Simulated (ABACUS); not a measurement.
# TiAs (P6_3/mmc) in ABACUS: equation of state, part 2 of 2

ABACUS 3.10.1. Earlier steps stand in the parts before.

## 3. Equation of state, PBEsol, 17.03 Å³/atom (volume scaled by 0.96)

Contents of INPUT:

```
INPUT_PARAMETERS
suffix              TiAs
calculation         scf
basis_type          pw
pseudo_dir          ./
symmetry            1
dft_functional      pbesol
ecutwfc             84
pseudo_rcut         7
nspin               1
nbands              65
ks_solver           dav
smearing_method     fd
smearing_sigma      0.00367493
scf_thr             1e-08
scf_nmax            100
mixing_type         broyden
mixing_beta         0.7
cal_force           1
cal_stress          1
kpar                4
```

Contents of STRU:

```
ATOMIC_SPECIES
As 74.9216 As.upf
Ti 47.8670 Ti.upf

LATTICE_CONSTANT
1.8897261246

LATTICE_VECTORS
3.6006696285 0.0000000000 0.0000000000
-1.8003348143 3.1182713689 0.0000000000
0.0000000000 0.0000000000 12.1337634057

ATOMIC_POSITIONS
Direct

As
0.0
4
0.6666666667 0.3333333333 0.2500000000 1 1 1
0.3333333333 0.6666666667 0.7500000000 1 1 1
0.0000000000 0.0000000000 0.5000000000 1 1 1
0.0000000000 0.0000000000 0.0000000000 1 1 1

Ti
0.0
4
0.6666666667 0.3333333333 0.8750000000 1 1 1
0.3333333333 0.6666666667 0.3750000000 1 1 1
0.6666666667 0.3333333333 0.6250000000 1 1 1
0.3333333333 0.6666666667 0.1250000000 1 1 1
```

Contents of KPT:

```
K_POINTS
0
Gamma
8 8 3 0 0 0
```

Potentials or basis: PseudoDojo NC SR 0.4.1 PBEsol standard, plane waves.

Started as:

```
> OMP_NUM_THREADS=1 mpirun -np 4 abacus > log
```

running log:

```text
ABACUS v3.10.1

               Atomic-orbital Based Ab-initio Computation at UStc

 ------------------------------------------------------------------------------------

 READING GENERAL INFORMATION
                           global_out_dir = OUT.TiAs/
                           global_in_card = INPUT
                               pseudo_dir = ./
                              orbital_dir =
                                    DSIZE = 4
                                    GSIZE = 1

 READING UNITCELL INFORMATION
                                    ntype = 2
                  lattice constant (Bohr) = 1.88973
              lattice constant (Angstrom) = 1

 READING ATOM TYPE 1
                               atom label = As
                      L=0, number of zeta = 1
                      L=1, number of zeta = 1
                      L=2, number of zeta = 1
             number of atom for this type = 4

 READING ATOM TYPE 2
                               atom label = Ti
                      L=0, number of zeta = 1
                      L=1, number of zeta = 1
                      L=2, number of zeta = 1
             number of atom for this type = 4

                        TOTAL ATOM NUMBER = 8
DIRECT COORDINATES
    atom                   x                   y                   z     mag                  vx                  vy                  vz
taud_As1            0.6666666667        0.3333333333        0.2500000000  0.0000        0.0000000000        0.0000000000        0.0000000000
taud_As2            0.3333333333        0.6666666667        0.7500000000  0.0000        0.0000000000        0.0000000000        0.0000000000
taud_As3            0.0000000000        0.0000000000        0.5000000000  0.0000        0.0000000000        0.0000000000        0.0000000000
taud_As4            0.0000000000        0.0000000000        0.0000000000  0.0000        0.0000000000        0.0000000000        0.0000000000
taud_Ti1            0.6666666667        0.3333333333        0.8750000000  0.0000        0.0000000000        0.0000000000        0.0000000000
taud_Ti2            0.3333333333        0.6666666667        0.3750000000  0.0000        0.0000000000        0.0000000000        0.0000000000
taud_Ti3            0.6666666667        0.3333333333        0.6250000000  0.0000        0.0000000000        0.0000000000        0.0000000000
taud_Ti4            0.3333333333        0.6666666667        0.1250000000  0.0000        0.0000000000        0.0000000000        0.0000000000

                          Volume (Bohr^3) = 919.368
                             Volume (A^3) = 136.236

[... 250 lines left out ...]
 E_KohnSham     -1322.2810416182     -17990.5565233828
 E_Harris       -1328.7166300417     -18078.1171959251
 E_Fermi        1.0773890219         14.6586296603
----------------------------------------------------------
[... 87 lines left out ...]
 Density error is 6.86070190376e-09
                          Error Threshold = 4.05611797323e-11
----------------------------------------------------------
     Energy           Rydberg                 eV
----------------------------------------------------------
 E_KohnSham     -1322.4366273916     -17992.6733764284
 E_KS(sigma->0) -1322.4348207696     -17992.6487960756
 E_Harris       -1322.4357473340     -17992.6614026308
 E_band         -98.1992881823       -1336.0698588231
 E_one_elec     -525.2994648354      -7147.0658781121
 E_Hartree      316.6218499533       4307.8612706657
 E_xc           -257.8526897120      -3508.2658247085
 E_Ewald        -855.9027095536      -11645.1537835679
 E_entropy(-TS) -0.0036132439        -0.0491607055
 E_descf        0.0000000000         0.0000000000
 E_exx          0.0000000000         0.0000000000
 E_Fermi        1.0388243916         14.1339309476
----------------------------------------------------------

 charge density convergence is achieved
 final etot is -17992.673376 eV
 EFERMI = 14.133930948 eV

 STATE ENERGY(eV) AND OCCUPATIONS    NSPIN == 1
 1/5 kpoint (Cartesian) = 0.0000 0.0000 0.0000 (11863 pws)
       1       -43.0532      0.0104167
       2       -43.0497      0.0104167
       3       -43.0398      0.0104167
       4       -43.0362      0.0104167
       5       -21.5443      0.0104167
       6       -21.5443      0.0104167
[... 325 lines left out ...]
      64        15.8539    3.59293e-17
      65        15.9045    1.30705e-17

------------------------------------------------------------------------------------------
 TOTAL-FORCE (eV/Angstrom)
------------------------------------------------------------------------------------------
                       As1         0.0000000000         0.0000000000         0.0000000000
                       As2         0.0000000000         0.0000000000         0.0000000000
                       As3         0.0000000000         0.0000000000         0.0000000000
                       As4         0.0000000000         0.0000000000         0.0000000000
                       Ti1         0.0000000000         0.0000000000         1.0309806758
                       Ti2         0.0000000000         0.0000000000         1.0309806758
                       Ti3         0.0000000000         0.0000000000        -1.0309806758
                       Ti4         0.0000000000         0.0000000000        -1.0309806758
------------------------------------------------------------------------------------------

----------------------------------------------------------------
 TOTAL-STRESS (KBAR)
----------------------------------------------------------------
       -11.9436558416        -0.0000000002         0.0000000000
        -0.0000000002       -11.9436558417         0.0000000000
         0.0000000000         0.0000000000       -14.7259338401
----------------------------------------------------------------
 TOTAL-PRESSURE: -12.871082 KBAR

 --------------------------------------------
 !FINAL_ETOT_IS -17992.6733764283817436 eV
 --------------------------------------------
```

Wall time 78 s (4 MPI ranks of Intel Xeon 6975P-C (Granite Rapids), shared host); peak memory 1.4 GiB.

Results:

```yaml
Free_energy: -17992.6734 eV
Pressure: -1.3 GPa
Largest_force: 1.031 eV/Å
Band_gap_on_the_k_mesh: none (metal or under the smearing width)
```

Caveat: there are fewer bands than atomic start orbitals, so a level may be missed at k points of high symmetry; forces of over 1 eV/Å show positions far from the minimum, so gaps and moduli don't describe the material at rest.

## 4. Equation of state, PBEsol, 17.38 Å³/atom (volume scaled by 0.98)

INPUT is that of step 3.

STRU, as its differences from that of step 3:

```diff
@@ -8,5 +8,5 @@
 LATTICE_VECTORS
-3.6006696285 0.0000000000 0.0000000000
--1.8003348143 3.1182713689 0.0000000000
-0.0000000000 0.0000000000 12.1337634057
+3.6255026176 0.0000000000 0.0000000000
+-1.8127513088 3.1397773683 0.0000000000
+0.0000000000 0.0000000000 12.2174471771
```

KPT is that of step 3.

Started as:

```
> OMP_NUM_THREADS=1 mpirun -np 4 abacus > log
```

It took 85 s on 4 MPI ranks of Intel Xeon 6975P-C (Granite Rapids), shared host; peak memory 1.5 GiB.

Results (log left out):

```yaml
Free_energy: -17992.6285 eV
Pressure: -3.7 GPa
Largest_force: 0.960 eV/Å
Band_gap_on_the_k_mesh: none (metal or under the smearing width)
```

Caveat: there are fewer bands than atomic start orbitals, so a level may be missed at k points of high symmetry.

## 5. Equation of state, PBEsol, 17.74 Å³/atom

INPUT is that of step 4.

STRU, as its differences from that of step 4:

```diff
@@ -8,5 +8,5 @@
 LATTICE_VECTORS
-3.6255026176 0.0000000000 0.0000000000
--1.8127513088 3.1397773683 0.0000000000
-0.0000000000 0.0000000000 12.2174471771
+3.6500000000 0.0000000000 0.0000000000
+-1.8250000000 3.1609927238 0.0000000000
+0.0000000000 0.0000000000 12.3000000000
```

KPT is that of step 4.

Started as:

```
> OMP_NUM_THREADS=1 mpirun -np 4 abacus > log
```

It took 96 s on 4 MPI ranks of Intel Xeon 6975P-C (Granite Rapids), shared host; peak memory 1.6 GiB.

The run converged. Its results:

```yaml
Free_energy: -17992.5425 eV
Pressure: -5.9 GPa
Largest_force: 0.892 eV/Å
Band_gap_on_the_k_mesh: none (metal or under the smearing width)
```

Caveat: there are fewer bands than atomic start orbitals, so a level may be missed at k points of high symmetry.

## 6. Equation of state, PBEsol, 18.09 Å³/atom (volume scaled by 1.02)

INPUT is that of step 5.

STRU, as its differences from that of step 5:

```diff
@@ -8,5 +8,5 @@
 LATTICE_VECTORS
-3.6500000000 0.0000000000 0.0000000000
--1.8250000000 3.1609927238 0.0000000000
-0.0000000000 0.0000000000 12.3000000000
+3.6741728899 0.0000000000 0.0000000000
+-1.8370864449 3.1819270605 0.0000000000
+0.0000000000 0.0000000000 12.3814593276
```

KPT is that of step 5.

Potentials or basis: PseudoDojo NC SR 0.4.1 PBEsol standard, plane waves.

Started as:

```
> OMP_NUM_THREADS=1 mpirun -np 4 abacus > log
```

It took 1.7 min on 4 MPI ranks of Intel Xeon 6975P-C (Granite Rapids), shared host; peak memory 1.6 GiB.

Results (log left out):

```yaml
Free_energy: -17992.4198 eV
Pressure: -7.9 GPa
Largest_force: 0.828 eV/Å
Band_gap_on_the_k_mesh: none (metal or under the smearing width)
```

Caveat: there are fewer bands than atomic start orbitals, so a level may be missed at k points of high symmetry.

## 7. Equation of state, PBEsol, 18.45 Å³/atom (volume scaled by 1.04)

INPUT is that of step 6.

STRU, as its differences from that of step 6:

```diff
@@ -8,5 +8,5 @@
 LATTICE_VECTORS
-3.6741728899 0.0000000000 0.0000000000
--1.8370864449 3.1819270605 0.0000000000
-0.0000000000 0.0000000000 12.3814593276
+3.6980318239 0.0000000000 0.0000000000
+-1.8490159120 3.2025895035 0.0000000000
+0.0000000000 0.0000000000 12.4618606670
```

KPT is that of step 6.

Started as:

```
> OMP_NUM_THREADS=1 mpirun -np 4 abacus > log
```

Run time: 1.7 min. Hardware: 4 MPI ranks of Intel Xeon 6975P-C (Granite Rapids), shared host; peak memory 1.6 GiB.

The run converged. Its results:

| Item | Value |
| --- | --- |
| Free energy | -17992.2640 eV |
| Pressure | -9.7 GPa |
| Largest force | 0.769 eV/Å |
| Band gap on the k mesh | none (metal or under the smearing width) |

Caveat: there are fewer bands than atomic start orbitals, so a level may be missed at k points of high symmetry.

## 8. Equation of state, PBEsol, 18.80 Å³/atom (volume scaled by 1.06)

INPUT is that of step 7.

STRU, as its differences from that of step 7:

```diff
@@ -8,5 +8,5 @@
 LATTICE_VECTORS
-3.6980318239 0.0000000000 0.0000000000
--1.8490159120 3.2025895035 0.0000000000
-0.0000000000 0.0000000000 12.4618606670
+3.7215868018 0.0000000000 0.0000000000
+-1.8607934009 3.2229887128 0.0000000000
+0.0000000000 0.0000000000 12.5412377158
```

KPT is that of step 7.

Started as:

```
> OMP_NUM_THREADS=1 mpirun -np 4 abacus > log
```

Run time: 1.7 min. Hardware: 4 MPI ranks of Intel Xeon 6975P-C (Granite Rapids), shared host; peak memory 1.6 GiB.

The run converged. Its results:

* Free energy: -17992.0789 eV
* Pressure: -11.2 GPa
* Largest force: 0.714 eV/Å
* Band gap on the k mesh: none (metal or under the smearing width)

Caveat: there are fewer bands than atomic start orbitals, so a level may be missed at k points of high symmetry.

## 9. Equation of state, PBEsol

Potentials or basis: PseudoDojo NC SR 0.4.1 PBEsol standard, plane waves.

This step only gathers the single runs of the series.

What came out:

| Quantity | Value |
| --- | --- |
| Equilibrium volume | 16.86 Å³/atom |
| Bulk modulus at fixed shape and positions | 130 GPa |
| Pressure derivative of the bulk modulus | 4.3 |

Energy against volume, from the lowest point:
| volume (Å³/atom) | energy (meV/atom) |
| --- | --- |
| 16.675 | 0.13 |
| 17.030 | 0.00 |
| 17.384 | 5.61 |
| 17.739 | 16.35 |
| 18.094 | 31.70 |
| 18.449 | 51.17 |
| 18.803 | 74.31 |

Caveat: the cell was scaled at fixed shape and fractional positions, which overstates the stiffness of a crystal with free parameters, most of all of layers and chains.
